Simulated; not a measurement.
## TiNi under changes of volume

One of the cells (13.684 Å³/atom); the others are scaled copies at fixed shape and fractional positions:

```
CELL_PARAMETERS angstrom
2.88370 0.00000 0.00000
0.00000 4.10620 0.00000
-0.64457 0.00000 4.62268
ATOMIC_POSITIONS crystal
Ni 0.03870 0.75000 0.17480
Ni 0.96130 0.25000 0.82520
Ti 0.58870 0.25000 0.28160
Ti 0.41130 0.75000 0.71840
```

- Program: an electronic-structure code
- Functional: LDA
- Potentials or basis: built-in PAW
- Cutoff: 420 eV (not typed: the program's choice for these potentials)
- k mesh: 9 × 7 × 6
- Occupations: fermi-dirac, width 0.05 eV
- Spin: collinear spin, ferromagnetic start
- Starting moments: [1.0, 1.0, 1.0, 1.0] μB

| volume (Å³/atom) | energy over the lowest point (meV/atom) | pressure (GPa) | largest force (eV/Å) |
| --- | --- | --- | --- |
| 12.863 | 0.00 | -1.2 | 0.141 |
| 13.137 | ? | ? | ? |
| 13.411 | 16.73 | -8.3 | 0.152 |
| 13.684 | 33.51 | -11.3 | 0.185 |
| 13.958 | 55.10 | -13.9 | 0.216 |
| 14.232 | 80.99 | -16.3 | 0.243 |
| 14.505 | 110.71 | -18.4 | 0.285 |

Task: What does the run at 13.137 Å³/atom give?

Result: Energy over the lowest point 5.35 meV/atom; pressure -5.0 GPa; largest force 0.117 eV/Å.

Worked out: A Birch-Murnaghan fit of order 3 (a polynomial in V^(-2/3)) to the other rows has its minimum at 12.78 Å³/atom, just outside them, with B0 = V·E''(V) = 190 GPa and B' = 4.2 at fixed shape and positions, which overstates the stiffness. It gives 5.36 meV/atom at 13.137 Å³/atom, against the run's 5.35, and -dE/dV = -5.0 GPa, against -5.0.

Energies are extrapolated to zero smearing.

Caveats: the PAW data sets come from PBE, with cores solved anew for the run's functional, which leaves a small shift of forces and pressure; the starting moments weren't kept.

Timing: 7 timed runs behind this (LDA single point; inputs of 4 atoms) took 18 to 23 s of wall time each (median 19 s), on 2 threads of Arm Neoverse V2. Launch command: `dft run input.yaml --threads 2 --pin off --max-ram 5632MiB --backend cpu --events-out ev --progress --plain --runs-dir out`. The hosts were shared with other jobs. The program was a development build.
